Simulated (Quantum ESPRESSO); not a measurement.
# GaP (P1) in Quantum ESPRESSO: reference runs

Reference runs on GaP: the cell as given.

All numbers are computed with Quantum ESPRESSO 7.5; they aren't measurements. Logs are shortened: lines on timing, memory, paths and dates and some standing lists are left out, and cuts for length are marked.

## 1. Starting point

The typed cell holds 4 atoms: a = 3.842 Å, b = 3.842 Å, c = 6.333 Å, α = 90.00°, β = 90.00°, γ = 120.00°.

The cell comes from a database or a generator and needn't be the stable form of this composition.

## 2. Single point, PBE

The input, pw.in:

```
&CONTROL
  calculation = 'scf'
  prefix = 'pwscf'
  outdir = './tmp'
  pseudo_dir = './pseudo'
  tprnfor = .true.
  tstress = .true.
  disk_io = 'nowf'
/
&SYSTEM
  ibrav = 0
  nat = 4
  ntyp = 2
  ecutwfc = 70
  ecutrho = 560
  nbnd = 26
  occupations = 'smearing'
  smearing = 'fd'
  degauss = 0.00367493
/
&ELECTRONS
  conv_thr = 8d-10
  electron_maxstep = 120
  mixing_beta = 0.5
/
ATOMIC_SPECIES
Ga    69.7230 Ga.pbe-dn-kjpaw_psl.1.0.0.UPF
P     30.9738 P.pbe-n-rrkjus_psl.1.0.0.UPF
CELL_PARAMETERS angstrom
   3.8417188800    0.0000000000    0.0000000000
  -1.9208594400    3.3270261500    0.0000000000
   0.0000000000    0.0000000000    6.3329327300
ATOMIC_POSITIONS crystal
Ga     0.6643315900    0.3297532400    0.4986532900
Ga     0.3309982500    0.6630865800    0.9986532900
P      0.6736719200    0.3440736000    0.8781491000
P      0.3309982500    0.6630865800    0.3725443100
K_POINTS automatic
8 8 4 0 0 0
```

Potentials or basis: SSSP 1.3 efficiency PBE.

Run with:

```
> OMP_NUM_THREADS=1 pw.x -in pw.in > pw.out
```

pw.out:

```text
This program is part of the open-source Quantum ESPRESSO suite
     for quantum simulation of materials; please cite
         "P. Giannozzi et al., J. Phys.:Condens. Matter 21 395502 (2009);
         "P. Giannozzi et al., J. Phys.:Condens. Matter 29 465901 (2017);
         "P. Giannozzi et al., J. Chem. Phys. 152 154105 (2020);
     in publications or presentations arising from this work. More details at

     file Ga.pbe-dn-kjpaw_psl.1.0.0.UPF: wavefunction(s)  4S renormalized

     G-vector sticks info
     --------------------
     sticks:   dense  smooth     PW     G-vecs:    dense   smooth      PW
     Sum        2053    1027    295               122395    43221    6665

     Using Slab Decomposition

     bravais-lattice index     =            0
     lattice parameter (alat)  =       7.2598  a.u.
     unit-cell volume          =     546.2397 (a.u.)^3
     number of atoms/cell      =            4
     number of atomic types    =            2
     number of electrons       =        36.00
     number of Kohn-Sham states=           26
     kinetic-energy cutoff     =      70.0000  Ry
     charge density cutoff     =     560.0000  Ry
     scf convergence threshold =      8.0E-10
     mixing beta               =       0.5000
     number of iterations used =            8  plain     mixing
     Exchange-correlation= PBE
                           (   1   4   3   4   0   0   0)

     celldm(1)=   7.259797  celldm(2)=   0.000000  celldm(3)=   0.000000
     celldm(4)=   0.000000  celldm(5)=   0.000000  celldm(6)=   0.000000

     crystal axes: (cart. coord. in units of alat)
               a(1) = (   1.000000   0.000000   0.000000 )
               a(2) = (  -0.500000   0.866025   0.000000 )
               a(3) = (   0.000000   0.000000   1.648463 )

     reciprocal axes: (cart. coord. in units 2 pi/alat)
               b(1) = (  1.000000  0.577350 -0.000000 )
               b(2) = (  0.000000  1.154701  0.000000 )
               b(3) = (  0.000000 -0.000000  0.606626 )

     PseudoPot. # 1 for Ga read from file:
     Ga.pbe-dn-kjpaw_psl.1.0.0.UPF
     Pseudo is Projector augmented-wave + core cor, Zval = 13.0
     Generated using "atomic" code by A. Dal Corso  v.5.1
     Shape of augmentation charge: PSQ
     Using radial grid of 1205 points,  6 beta functions with:
                l(1) =   0
                l(2) =   0
                l(3) =   1
                l(4) =   1
                l(5) =   2
                l(6) =   2
     Q(r) pseudized with 0 coefficients

     PseudoPot. # 2 for P  read from file:
     P.pbe-n-rrkjus_psl.1.0.0.UPF
     Pseudo is Ultrasoft + core correction, Zval =  5.0
     Generated using "atomic" code by A. Dal Corso  v.5.1
     Using radial grid of 1147 points,  6 beta functions with:
                l(1) =   0
                l(2) =   0
                l(3) =   1
                l(4) =   1
                l(5) =   2
                l(6) =   2
     Q(r) pseudized with 0 coefficients

     atomic species   valence    mass     pseudopotential
     Ga               13.00    69.72300     Ga( 1.00)
     P                 5.00    30.97380     P ( 1.00)

     No symmetry found

   Cartesian axes

     site n.     atom                  positions (alat units)
         1        Ga     tau(   1) = (   0.4994550   0.2855747   0.8220117  )
         2        Ga     tau(   2) = (  -0.0005450   0.5742498   1.6462433  )
         3        P      tau(   3) = (   0.5016351   0.2979765   1.4475966  )
         4        P      tau(   4) = (  -0.0005450   0.5742498   0.6141256  )

     number of k points=   132  Fermi-Dirac smearing, width (Ry)=  0.0037

     Number of k-points >= 100: set verbosity='high' to print them.

     Dense  grid:   122395 G-vectors     FFT dimensions: (  60,  60,  96)

     Smooth grid:    43221 G-vectors     FFT dimensions: (  40,  40,  64)

     Initial potential from superposition of free atoms

     starting charge      35.9938, renormalised to      36.0000
     Starting wfcs are   26 randomized atomic wfcs

     Self-consistent Calculation

     iteration #  1     ecut=    70.00 Ry     beta= 0.50
     Davidson diagonalization with overlap
     ethr =  1.00E-02,  avg # of iterations =  5.3

     Threshold (ethr) on eigenvalues was too large:
     Diagonalizing with lowered threshold

     Davidson diagonalization with overlap
     ethr =  3.57E-04,  avg # of iterations =  6.7

     total energy              =    -584.02492768 Ry
     estimated scf accuracy    <       0.15108726 Ry

     iteration #  2     ecut=    70.00 Ry     beta= 0.50
     Davidson diagonalization with overlap
     ethr =  4.20E-04,  avg # of iterations =  2.1

     total energy              =    -584.05240359 Ry
     estimated scf accuracy    <       0.01333218 Ry

     iteration #  3     ecut=    70.00 Ry     beta= 0.50
     Davidson diagonalization with overlap
     c_bands:  1 eigenvalues not converged
     c_bands:  1 eigenvalues not converged
     c_bands:  1 eigenvalues not converged
     ethr =  3.70E-05,  avg # of iterations =  9.2

     total energy              =    -584.06208770 Ry
     estimated scf accuracy    <       0.00724334 Ry

     iteration #  4     ecut=    70.00 Ry     beta= 0.50
     Davidson diagonalization with overlap
     ethr =  2.01E-05,  avg # of iterations =  2.4

     total energy              =    -584.06249825 Ry
     estimated scf accuracy    <       0.00160095 Ry

     iteration #  5     ecut=    70.00 Ry     beta= 0.50
     Davidson diagonalization with overlap
     c_bands:  1 eigenvalues not converged
     c_bands:  1 eigenvalues not converged
     ethr =  4.45E-06,  avg # of iterations =  7.5

     total energy              =    -584.06290086 Ry
     estimated scf accuracy    <       0.00034269 Ry

     iteration #  6     ecut=    70.00 Ry     beta= 0.50
     Davidson diagonalization with overlap
     ethr =  9.52E-07,  avg # of iterations =  4.9

     total energy              =    -584.06304418 Ry
     estimated scf accuracy    <       0.00006246 Ry

     iteration #  7     ecut=    70.00 Ry     beta= 0.50
     Davidson diagonalization with overlap
     ethr =  1.74E-07,  avg # of iterations =  5.4

     total energy              =    -584.06307296 Ry
     estimated scf accuracy    <       0.00000163 Ry

     iteration #  8     ecut=    70.00 Ry     beta= 0.50
     Davidson diagonalization with overlap
     c_bands:  1 eigenvalues not converged
     ethr =  4.53E-09,  avg # of iterations = 10.7

     total energy              =    -584.06307924 Ry
     estimated scf accuracy    <       0.00000031 Ry

     iteration #  9     ecut=    70.00 Ry     beta= 0.50
     Davidson diagonalization with overlap
     ethr =  8.58E-10,  avg # of iterations =  5.4

     total energy              =    -584.06307941 Ry
     estimated scf accuracy    <       0.00000007 Ry

     iteration # 10     ecut=    70.00 Ry     beta= 0.50
     Davidson diagonalization with overlap
     ethr =  2.00E-10,  avg # of iterations =  3.8

     total energy              =    -584.06307943 Ry
     estimated scf accuracy    <       0.00000002 Ry

     iteration # 11     ecut=    70.00 Ry     beta= 0.50
     Davidson diagonalization with overlap
     ethr =  4.98E-11,  avg # of iterations =  4.6

     total energy              =    -584.06307944 Ry
     estimated scf accuracy    <          1.7E-09 Ry

     iteration # 12     ecut=    70.00 Ry     beta= 0.50
     Davidson diagonalization with overlap
     ethr =  4.62E-12,  avg # of iterations =  6.6

     End of self-consistent calculation

     Number of k-points >= 100: set verbosity='high' to print the bands.

     the Fermi energy is     7.8640 ev

!    total energy              =    -584.06307944 Ry
     estimated scf accuracy    <          7.1E-11 Ry
     smearing contrib. (-TS)   =      -0.00000000 Ry
     internal energy E=F+TS    =    -584.06307944 Ry

     The total energy is F=E-TS. E is the sum of the following terms:
     one-electron contribution =    -230.08068232 Ry
     hartree contribution      =     146.68747117 Ry
     xc contribution           =     -85.22453398 Ry
     ewald contribution        =    -192.75356761 Ry
     one-center paw contrib.   =    -222.69176670 Ry

     convergence has been achieved in  12 iterations

     Forces acting on atoms (cartesian axes, Ry/au):

     atom    1 type  1   force =     0.00023496    0.00127388    0.00788325
     atom    2 type  1   force =     0.00370712    0.01760040    0.00611617
     atom    3 type  2   force =    -0.00398606   -0.01912030   -0.01754598
     atom    4 type  2   force =     0.00004398    0.00024603    0.00354656

     Total force =     0.033567     Total SCF correction =     0.000020

     Computing stress (Cartesian axis) and pressure

          total   stress  (Ry/bohr**3)                   (kbar)     P=       24.83
   0.00024216   0.00000996   0.00000679           35.62        1.47        1.00
   0.00000996   0.00013929   0.00003105            1.47       20.49        4.57
   0.00000679   0.00003105   0.00012483            1.00        4.57       18.36

=------------------------------------------------------------------------------=
   JOB DONE.
=------------------------------------------------------------------------------=
```

Wall time 12 min (1 thread of Intel Xeon Platinum 8175M at 2.50GHz (Skylake/Cascade Lake), shared host); peak memory 0.74 GiB.

What came out:

| Quantity | Value |
| --- | --- |
| Free energy | -7946.5830 eV |
| Pressure | 2.5 GPa |
| Largest force | 0.675 eV/Å |
| Band gap on the k mesh | 1.31 eV, direct |

Forces on the atoms (eV/Å):
```
Ga   0.006  0.033  0.203
Ga   0.095  0.453  0.157
P   -0.102 -0.492 -0.451
P    0.001  0.006  0.091
```
